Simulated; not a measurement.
# Si (silicon): levels of theory

Aim: for Si (silicon), compare levels of theory.

Computed with an electronic-structure code (DFT LDA, scalar-relativistic, plane waves, PAW, and further levels as typed in the inputs, unless a step's input says otherwise).

**What was measured.**

Silicon, diamond-cubic phase (Si-I, Fd-3m): measured properties

Q: What are the lattice dimensions?
A: X-ray diffraction at room temperature on 99.999% pure silicon compressed in helium gives a zero-pressure volume of 20.021 ± 0.001 Å³ per atom from a Vinet fit [2]. A Birch–Murnaghan fit to the same data gives about 0.01 Å³ less [2], so the choice of equation outweighs the quoted error. EXAFS on a reference crystal gives a Si–Si distance of 2.355 ± 0.003 Å [8]. A static calculation omits zero-point expansion, which enlarges the volume by roughly 0.5%; thermal expansion up to room temperature adds much less.

Q: How stiff is the crystal?
A: Phonon imaging of an undoped [100] platelet at ambient conditions gives C₁₁ = 165.7, C₁₂ = 63.9 and C₄₄ = 79.5 GPa, from a fit that leaves out the undetected fast transverse mode [6]. At 7.75 GPa the constants are 196.9, 104 and 80 GPa [6]. The ambient set implies a bulk modulus near 98 GPa, the usual value. The Vinet fit gives 101.5 ± 0.3 GPa with a pressure derivative of 3.43 ± 0.05 [2]; this derivative is unusually low (about 4.2 is usual), and since the two parameters are correlated, they are best used together. For the third-order combination C₁₁₁ + 2C₁₁₂, phonon imaging gives −1860 GPa, beside −1854 and −1729 GPa quoted from earlier experiments [6].

Q: What is the band gap?
A: The indirect optical gap is 1.1230 ± 0.0023 eV at 293 K, measured by transmittance on a non-irradiated, high-resistivity phosphorus-doped crystal [1]. It is the intercept of a straight line fitted to the square root of the absorption coefficient between 1.2 and 1.3 eV [1], so it still contains phonon and exciton energies. Electron–phonon coupling places the gap below that of a static lattice: zero-point motion lowers it by roughly 0.06 eV, and warming to room temperature by roughly another 0.05 eV.

Q: What other spectroscopic values are there?
A: Second-derivative ellipsometry at room temperature places the E₁ and E₂ critical points at 3.4 and 4.3 eV; the silicon wafer lay under a suboxide layer, and the source assigns both features to the wafer [4]. The refractive index, derived from reflectance, is 3.476 ± 0.014 at 1543 nm and 3.441 ± 0.025 at 2140 nm [3]. At 2504 and 3011 nm it is 3.31 and 3.30, each ± 0.16 [3]; this apparent drop lies within the error and should not be read as dispersion. The Raman line of a silicon substrate beneath ReS₂ lies at 520.7 cm⁻¹ at room temperature [5]. In photoemission from clean p-type Si(100), the Si 2p level lies 98.90 ± 0.05 eV below the valence-band edge, which was found by linear extrapolation [7].

Q: Up to what pressure does this phase persist?
A: On compression in helium at room temperature, diffraction peaks of the β-tin and Imma phases appear at 13.1 GPa, alongside those of the diamond phase [2]. This is an onset on loading, and the equilibrium transition pressure may be lower.

Sources

[1] "Influence of radiation damage on the absorption of near-infrared light in silicon" (2019, arXiv:1905.03874)
[2] "Quasi-hydrostatic equation of state of silicon up to 1 megabar at ambient temperature" (2019, doi:10.1038/s41598-019-51931-1)
[3] "Tunable Optical Coherence Tomography in the Infrared Range Using Visible Photons" (2017, arXiv:1710.02343)
[4] "Investigation of physical and electrical properties of a suboxide layer at Si/Si-hexafluoride interface" (2024, doi:10.1038/s41598-024-63377-1)
[5] "Raman vibrational spectra of bulk to monolayer ReS2 with lower symmetry" (2015, arXiv:1502.02835)
[6] "Equation of State, Stability, Anisotropy and Nonlinear Elasticity of Diamond-Cubic (ZB) Silicon by Phonon Imaging at High Pressure" (2010, arXiv:1007.2730)
[7] "Effects of Annealing Ambient on the Characteristics of LaAlO3 Films Grown by Atomic Layer Deposition" (2017, doi:10.1186/s11671-017-1889-z)
[8] "High resolution scanning tunnelling microscopy and extended x-ray-absorption fine structure study of the (533) silicide structure on Cu(001)" (2013, arXiv:1308.2076)

Compared below:

From “Dopant-enhanced solid phase epitaxy in buried amorphous silicon layers”, 2010, arxiv:1007.5372, for a bulk crystal of Si at 0 K: band gap 1.1692 eV.

The runs below are set against these values where they give the same quantity.

## Step 1: The starting structure

The structure is cubic, space group Fd-3m (No. 227). The conventional cell has a = 5.431 Å, b = 5.431 Å, c = 5.431 Å, α = 90.00°, β = 90.00°, γ = 90.00°. Si (site symmetry -43m) is surrounded by 4 Si at 2.35 Å.

As a file:

```xyz
2
Lattice="0.0000 2.7155 2.7155 2.7155 0.0000 2.7155 2.7155 2.7155 0.0000" Properties=species:S:1:pos:R:3 pbc="T T T"
Si    0.0000    0.0000    0.0000
Si    1.3578    1.3578    1.3578
```

## Step 2: Single point: Si (silicon), no spin

Input file input.yaml:

```yaml
crystal:
  lattice:
    - [0.0, 2.7155, 2.7155]
    - [2.7155, 0.0, 2.7155]
    - [2.7155, 2.7155, 0.0]
  atoms:
    - { symbol: Si, position: [0.0, 0.0, 0.0] }
    - { symbol: Si, position: [0.25, 0.25, 0.25] }
scf:
  occupations: { method: fixed }
  n_extra_bands: 4
output:
  forces: true
  stress: true
  eigenvalues: true
  efg: {}
kpoints:
  mp_grid: { grid: [12, 12, 12], shift: [0, 0, 0] }
hamiltonian:
  xc: lda
  pseudopotentials: { kind: paw, paw: { folder: soft_1 } }
```

Command:

```sh
$ dft run input.yaml --threads 8 --pin off --max-ram 16384MiB --backend cpu --events-out ev --progress --plain --runs-dir out
```

The program printed, cut to the lines that bear on the results:

```text
Warning: <dir> the record states the generating functional pbe (its physics header spells it `PBE`), which answers neither for hamiltonian.xc's functional nor for the lda family's — results may be inconsistent (PPs are generated against a specific XC)
Warning: RAYON_NUM_THREADS=8 ignored (pool sized by the plan → 8); use --threads N
scf.n_extra_bands = 4 over 4 filled bands (N_el = 8.0): the run solves 8 bands
[...]
Pseudopotentials: kind: paw
Pseudopotential: Si, paw, valence charge 4, recommended cutoff 420 eV (normal), <dir>
Functional definition: SPW92
[...]
Crystal: 2 atoms, lattice volume = 40.048 Å³
Basis set: ecut = 420 eV, 749 PW (Γ)
Bands: 8, of which v1, the nominal top of the filled ones, is band 4 counted from 1 (3 counted from 0)
Symmetry: 48 space group operations
Space group: Fd-3m (ITA 227), of the structure as read, at distance tolerance 3.4e-5 Å
k-points: 72 of 1728
[...]
SCF iter   1: F=—  HF=-1217.555432 eV  |F-HF|=—  |Δ(HF+E_count)|=         —  Δρ=4.61e-2  dr2=8.09e-1  ethr=3.10e-3  ⟨swp⟩=4.6  Hψ=4217  notcnv=0  defer=116
[...]
SCF iter   6: F=-1217.297628 eV  HF=-1217.297628 eV  |F-HF|=7.30e-11  |Δ(HF+E_count)|=   7.42e-9  Δρ=7.06e-7  dr2=8.00e-11  ethr=7.66e-10  ⟨swp⟩=2.2  Hψ=2029  notcnv=0
[...]
SCF converged after 6 iterations
Free energy (F): -1217.297628 eV
[...]
E sigma→0 (E₀):  -1217.297628 eV
Fermi energy:    6.039080 eV
[...]
--- Forces (eV/Å), atoms counted from 1 ---
  atom   1  Si     0.00000000    -0.00000000     0.00000000
  atom   2  Si     0.00000000    -0.00000000     0.00000000
[...]
--- Stress (GPa, compression-positive) ---
       -1.511577       0.000000      -0.000000
        0.000000      -1.511577       0.000000
       -0.000000      -0.000000      -1.511577
  P = ⅓ Tr σ = -1.5116 GPa (-15.116 kbar)
--- PAW observables at the nuclei: V_zz in 10²¹ V/m², potentials from the cell's mean, atoms counted from 1 ---
  atom   1  Si V_zz =    -0.000000   η = 0.0000   by run symmetry: forbidden
            electrostatic potential = -1358.688201 V   contact ρ = none
  atom   2  Si V_zz =    -0.000000   η = 0.0000   by run symmetry: forbidden
            electrostatic potential = -1358.688201 V   contact ρ = none
--- Band table (eV; the first three rows and the last of 72) ---
  k-point 0: bands = ["-5.9267", "6.0391", "6.0391", "6.0391", "8.5648", "8.5648", "8.5648", "9.2205"]
[...]
```

Wall time 0.85 s (8 threads of Arm Neoverse N1, shared host); peak memory 0.29 GiB.

## Step 3: Single point: PBE

input.yaml: that of step 2 with these lines changed.

```diff
@@ -19,3 +19,3 @@
 hamiltonian:
-  xc: lda
+  xc: pbe
   pseudopotentials: { kind: paw, paw: { folder: soft_1 } }
```

Command:

```sh
$ dft run input.yaml --threads 8 --pin off --max-ram 16384MiB --backend cpu --events-out ev --progress --plain --runs-dir out
```

The program printed, cut to the lines that bear on the results:

```text
Warning: RAYON_NUM_THREADS=8 ignored (pool sized by the plan → 8); use --threads N
scf.n_extra_bands = 4 over 4 filled bands (N_el = 8.0): the run solves 8 bands
[...]
[... 2 set-up lines as earlier in the session ...]
Functional definition: PBE
[...]
Crystal: 2 atoms, lattice volume = 40.048 Å³
Basis set: ecut = 420 eV, 749 PW (Γ), exchange–correlation on 54×54×54 points (8 copies of the dense FFT grid, shifted against one another)
Bands: 8, of which v1, the nominal top of the filled ones, is band 4 counted from 1 (3 counted from 0)
[... 2 set-up lines as earlier in the session ...]
k-points: 72 of 1728
[...]
SCF iter   1: F=—  HF=-1271.797281 eV  |F-HF|=—  |Δ(HF+E_count)|=         —  Δρ=4.63e-2  dr2=7.79e-1  ethr=3.10e-3  ⟨swp⟩=4.7  Hψ=4214  notcnv=0  defer=117
[...]
SCF converged after 6 iterations
Free energy (F): -1271.618320 eV
[...]
E sigma→0 (E₀):  -1271.618320 eV
Fermi energy:    6.217948 eV
[...]
--- Forces (eV/Å), atoms counted from 1 ---
  atom   1  Si     0.00000000     0.00000000    -0.00000000
  atom   2  Si     0.00000000     0.00000000     0.00000000
[...]
--- Stress (GPa, compression-positive) ---
        1.991138       0.000000       0.000000
       -0.000000       1.991138      -0.000000
        0.000000       0.000000       1.991138
  P = ⅓ Tr σ = 1.9911 GPa (19.911 kbar)
--- PAW observables at the nuclei: V_zz in 10²¹ V/m², potentials from the cell's mean, atoms counted from 1 ---
  atom   1  Si V_zz =    +0.000000   η = 0.0000   by run symmetry: forbidden
            electrostatic potential = -1358.424221 V   contact ρ = none
  atom   2  Si V_zz =    +0.000000   η = 0.0000   by run symmetry: forbidden
            electrostatic potential = -1358.424221 V   contact ρ = none
--- Band table (eV; the first three rows and the last of 72) ---
  k-point 0: bands = ["-5.7439", "6.2179", "6.2179", "6.2179", "8.7786", "8.7786", "8.7786", "9.5783"]
[...]
```

Run time: 0.8 s. Hardware: 8 threads of Arm Neoverse N1, shared host; peak memory 0.3 GiB.

## Step 4: Single point: r2SCAN

input.yaml: that of step 3 with these lines changed.

```diff
@@ -19,3 +19,3 @@
 hamiltonian:
-  xc: pbe
+  xc: r2scan
   pseudopotentials: { kind: paw, paw: { folder: soft_1 } }
```

Command:

```sh
$ dft run input.yaml --threads 8 --pin off --max-ram 16384MiB --backend cpu --events-out ev --progress --plain --runs-dir out
```

The program printed, cut to the lines that bear on the results:

```text
Warning: RAYON_NUM_THREADS=8 ignored (pool sized by the plan → 8); use --threads N
scf.n_extra_bands = 4 over 4 filled bands (N_el = 8.0): the run solves 8 bands
[...]
[... 1 set-up line as earlier in the session ...]
Pseudopotential: Si, paw, valence charge 4, recommended cutoff 500 eV (meta_gga), <dir>
Functional definition: r2SCAN
[...]
Crystal: 2 atoms, lattice volume = 40.048 Å³
Basis set: ecut = 500 eV, 965 PW (Γ), exchange–correlation on 120×120×120 points (64 copies of the dense FFT grid, shifted against one another)
Bands: 8, of which v1, the nominal top of the filled ones, is band 4 counted from 1 (3 counted from 0)
[... 2 set-up lines as earlier in the session ...]
k-points: 72 of 1728
[...]
SCF iter   1: F=—  HF=-1278.112140 eV  |F-HF|=—  |Δ(HF+E_count)|=         —  Δρ=4.61e-2  dr2=7.38e-1  dr2_τ=1.34e-2  ethr=3.10e-3  ⟨swp⟩=4.6  Hψ=4216  notcnv=0  defer=112
[...]
SCF converged after 6 iterations
Free energy (F): -1278.132175 eV
[...]
E sigma→0 (E₀):  -1278.132175 eV
Fermi energy:    6.144213 eV
[...]
--- Forces (eV/Å), atoms counted from 1 ---
  atom   1  Si    -0.00000000     0.00000000     0.00000000
  atom   2  Si    -0.00000000    -0.00000000    -0.00000000
[...]
--- Stress (GPa, compression-positive) ---
        0.705325       0.000000       0.000000
       -0.000000       0.705325       0.000000
       -0.000000       0.000000       0.705325
  P = ⅓ Tr σ = 0.7053 GPa (7.053 kbar)
--- PAW observables at the nuclei: V_zz in 10²¹ V/m², potentials from the cell's mean, atoms counted from 1 ---
  atom   1  Si V_zz =    -0.000000   η = 0.0000   by run symmetry: forbidden
            electrostatic potential = -1357.953134 V   contact ρ = none
  atom   2  Si V_zz =    -0.000000   η = 0.0000   by run symmetry: forbidden
            electrostatic potential = -1357.953134 V   contact ρ = none
--- Band table (eV; the first three rows and the last of 72) ---
  k-point 0: bands = ["-6.3949", "6.1442", "6.1442", "6.1442", "8.8853", "8.8853", "8.8853", "10.1193"]
[...]
```

Wall time 1.6 s (8 threads of Arm Neoverse N1, shared host); peak memory 0.44 GiB.

## Step 5: Single point: HSE06

input.yaml: that of step 4 with these lines changed.

```diff
@@ -19,3 +19,3 @@
 hamiltonian:
-  xc: r2scan
+  xc: hse06
   pseudopotentials: { kind: paw, paw: { folder: soft_1 } }
```

Command:

```sh
$ dft run input.yaml --threads 8 --pin off --max-ram 16384MiB --backend cpu --events-out ev --progress --plain --runs-dir out
```

The program printed, cut to the lines that bear on the results:

```text
Warning: output.stress: scf.convergence.dr2_threshold = 1e-7 eV (the SCF's general default) is looser than the 2e-10 eV advised for a printed stress (1e-10 eV for each atom of the cell: 2). What an SCF threshold leaves in a stress goes as its square root, and in the free energy as the [...]
Warning: output.stress: scf.exx.energy_threshold = 1e-6 eV is looser than the 2e-8 eV advised for a stress under a hybrid functional (1e-8 eV for each atom of the cell: 2). Every SCF of the exchange loop can meet its threshold on dr2 while the loop round them stops early: no threshold on [...]
Warning: RAYON_NUM_THREADS=8 ignored (pool sized by the plan → 8); use --threads N
scf.n_extra_bands = 4 over 4 filled bands (N_el = 8.0): the run solves 8 bands
[...]
[... 2 set-up lines as earlier in the session ...]
Functional definition: HSE06
[...]
davidson cushion auto → on  (no smearing: the cushion is to keep the highest requested band from converging to the state above it; pin scf.eigensolver.cushion to override)
Crystal: 2 atoms, lattice volume = 40.048 Å³
[...]
hybrid SCF converged: 2 outer / 7 inner (+4 warm-up), last move |dexx| = 2.29e-8 eV, tail = 1.53e-8 eV
Stability not checked: this state was not tested for a lower state beside it, because the functional holds exact exchange (a hybrid, or Hartree-Fock), whose exchange loop this test does not read (fock_operator; see scf.lower_state_search)
Free energy (F): -1272.590602 eV
Frozen-core exchange: fock
[...]
E sigma→0 (E₀):  -1272.590602 eV
Fermi energy:    5.883409 eV
[...]
--- Forces (eV/Å), atoms counted from 1 ---
  atom   1  Si    -0.00000000     0.00000000     0.00000000
  atom   2  Si    -0.00000000     0.00000000    -0.00000000
[...]
--- Stress (GPa, compression-positive) ---
        0.453509      -0.000000      -0.000000
       -0.000000       0.453509      -0.000000
        0.000000      -0.000000       0.453509
  P = ⅓ Tr σ = 0.4535 GPa (4.535 kbar)
--- PAW observables at the nuclei: V_zz in 10²¹ V/m², potentials from the cell's mean, atoms counted from 1 ---
  atom   1  Si V_zz =    +0.000000   η = 0.0000   by run symmetry: forbidden
            electrostatic potential = -1358.043510 V   contact ρ = none
  atom   2  Si V_zz =    +0.000000   η = 0.0000   by run symmetry: forbidden
            electrostatic potential = -1358.043510 V   contact ρ = none
--- Band table (eV; the first three rows and the last of 72) ---
  k-point 0: bands = ["-7.4108", "5.8834", "5.8834", "5.8834", "9.1935", "9.1935", "9.1935", "10.1838"]
[...]
```

Run time: 31 s. Hardware: 8 threads of Arm Neoverse N1, shared host; peak memory 3.3 GiB.

## Step 6: The runs side by side

```
step   level  volume (Å³/atom)  pressure (GPa)  energy (eV)  gap on the mesh (eV)  gap less the measured one (eV)    time
   2     LDA             20.02            -1.5    -1217.298                  0.47                           -0.70  0.85 s
   3     PBE             20.02             2.0    -1271.618                  0.57                           -0.60   0.8 s
   4  r2SCAN             20.02             0.7    -1278.132                  0.76                           -0.41   1.6 s
   5   HSE06             20.02             0.5    -1272.591                  1.13                           -0.04    31 s
```

Totals of different systems or levels have different zeros; only balanced differences at one level mean anything.

**Reading.** The gap on the mesh runs from 0.47 eV with LDA to 1.13 eV with HSE06. The measured gap used in the table is 1.1692 eV (0 K; quoted in “Dopant-enhanced solid phase epitaxy in buried amorphous silicon layers”, 2010, arxiv:1007.5372); excitons, temperature and zero-point motion are not in these runs.
